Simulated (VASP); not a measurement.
# AlFe: convergence, Mössbauer parameters

AlFe, Pm-3m (no. 221), 2 atoms in the cell. PBE, Moessbauer parameters; PAW potentials Fe, Al (PBE set). VASP 6.6.1.

Wanted: quadrupole splitting within 0.02 mm/s; hyperfine field within 0.5 T.

POSCAR:
```
AlFe
1.0
    2.9100000000      0.0000000000      0.0000000000
    0.0000000000      2.9100000000      0.0000000000
    0.0000000000      0.0000000000      2.9100000000
Fe Al
1 1
Direct
    0.5000000000      0.5000000000      0.5000000000
    0.0000000000      0.0000000000      0.0000000000
```

The series start from ENCUT (eV): 400; k mesh: 16 × 16 × 16; EDIFF (eV): 1e-7; SIGMA (eV): 0.1; PREC: Accurate; ALGO: Normal. Each series keeps the choices made before it, and each single choice may use up half of a tolerance.

## ENCUT (eV)

| ENCUT (eV) | Quadrupole splitting, largest deviation (mm/s) | Hyperfine field, largest deviation (T) | SCF iterations | Time (s) |
|---|---|---|---|---|
| 300 | 0.000 | 0.01 | 15 | 23 |
| 350 | 0.000 | 0.01 | 15 | 28 |
| 400 | 0.000 | 0.01 | 15 | 30 |
| 500 | 0.000 | 0.00 | 15 | 32 |
| 550 | 0.000 | 0.00 | 15 | 34 |
| 700 (reference) | 0.000 | 0.00 | 15 | 48 |

## k mesh

| k mesh | Quadrupole splitting, largest deviation (mm/s) | Hyperfine field, largest deviation (T) | SCF iterations | Time (s) |
|---|---|---|---|---|
| 7 × 7 × 7 | 0.000 | 1.35 | 16 | 24 |
| 9 × 9 × 9 | 0.000 | 0.36 | 16 | 21 |
| 11 × 11 × 11 | 0.000 | 0.55 | 16 | 22 |
| 13 × 13 × 13 | 0.000 | 0.18 | 15 | 22 |
| 16 × 16 × 16 | 0.000 | 0.33 | 15 | 23 |
| 18 × 18 × 18 | 0.000 | 0.13 | 15 | 27 |
| 22 × 22 × 22 (reference) | 0.000 | 0.00 | 16 | 36 |

## EDIFF (eV)

| EDIFF (eV) | Quadrupole splitting, largest deviation (mm/s) | Hyperfine field, largest deviation (T) | SCF iterations | Time (s) |
|---|---|---|---|---|
| 0.0001 | 0.000 | 0.27 | 11 | 22 |
| 1e-5 | 0.000 | 0.06 | 12 | 24 |
| 1e-6 | 0.000 | 0.00 | 14 | 31 |
| 1e-7 | 0.000 | 0.01 | 15 | 27 |
| 1e-8 (reference) | 0.000 | 0.00 | 18 | 38 |

## SIGMA (eV)

| SIGMA (eV) | Quadrupole splitting, largest deviation (mm/s) | Hyperfine field, largest deviation (T) | SCF iterations | Time (s) |
|---|---|---|---|---|
| 0.3 | 0.000 | 0.33 | 12 | 26 |
| 0.2 | 0.000 | 0.21 | 12 | 24 |
| 0.1 | 0.000 | 0.10 | 12 | 24 |
| 0.05 (reference) | 0.000 | 0.00 | 12 | 23 |

These runs use the 18 × 18 × 18 mesh, and narrower widths need denser meshes.

## PREC

| PREC | Quadrupole splitting, largest deviation (mm/s) | Hyperfine field, largest deviation (T) | SCF iterations | Time (s) |
|---|---|---|---|---|
| Accurate | 0.000 | 0.00 | 12 | 24 |
| Normal | 0.000 | 0.01 | 12 | 22 |

## ALGO

| ALGO | Quadrupole splitting, largest deviation (mm/s) | Hyperfine field, largest deviation (T) | SCF iterations | Time (s) |
|---|---|---|---|---|
| Normal | 0.000 | 0.00 | 12 | 24 |
| Fast | 0.000 | 0.04 | 13 | 27 |
| All | 0.000 | 0.05 | 22 | 76 |

## Question

The rows run from the loosest to the tightest (no order: PREC, ALGO). For each series: choose the loosest value from which every tighter one stays within half of the tolerance; where there is no order, keep the first row unless others stay within half of the tolerance and take at least 30 % less time, and then take the fastest.

## Answer

- ENCUT (eV): 300
- k mesh: 18 × 18 × 18
- EDIFF (eV): 1e-5
- SIGMA (eV): 0.2
- PREC: Accurate
- ALGO: Normal

## All choices together

| Input | Quadrupole splitting, largest deviation (mm/s) | Hyperfine field, largest deviation (T) | Time (s) |
|---|---|---|---|
| defaults, on a 13 × 13 × 13 mesh (naive) | 0.000 | 0.42 | 14 |
| chosen settings | 0.000 | 0.33 | 24 |
| reference settings throughout | 0.000 | 0.00 | 109 |

The tolerance is met.

Values of the reference run: Quadrupole splitting: 0 mm/s; Hyperfine field: -7.08, -4.05 T.

## The input

INCAR:
```
ALGO = Normal
EDIFF = 1E-5
ENCUT = 300
GGA = PE
ISMEAR = 1
ISPIN = 2
KPAR = 2
LASPH = T
LCHARG = F
LEFG = T
LHYPERFINE = T
LMAXMIX = 4
LORBIT = 11
LREAL = F
LWAVE = F
MAGMOM = 3 0
NELM = 120
NGYROMAG = 1.3789 11.1031
PREC = Accurate
QUAD_EFG = 160 146.6
SIGMA = 0.2
```

KPOINTS:
```
Automatic mesh
0
Gamma
  18 18 18
  0 0 0
```

Commands:
```
cat potpaw_PBE.64/Fe/POTCAR potpaw_PBE.64/Al/POTCAR > POTCAR
mpirun -np 2 vasp_std > vasp.out
```

The naive input happens to agree within the tolerance here, in 14 s.

Limits: The run is of a ferromagnetic state; the crystal's own order may differ; these potentials hold the 3s shell of Fe in the core; contact fields depend strongly on where it sits; the largest deviation of the field may sit on another element than the Mössbauer nucleus.

The chosen input took VASP 6.6.1 24 s on 2 cores (Intel Xeon 6975P-C (Granite Rapids)), a shared host.
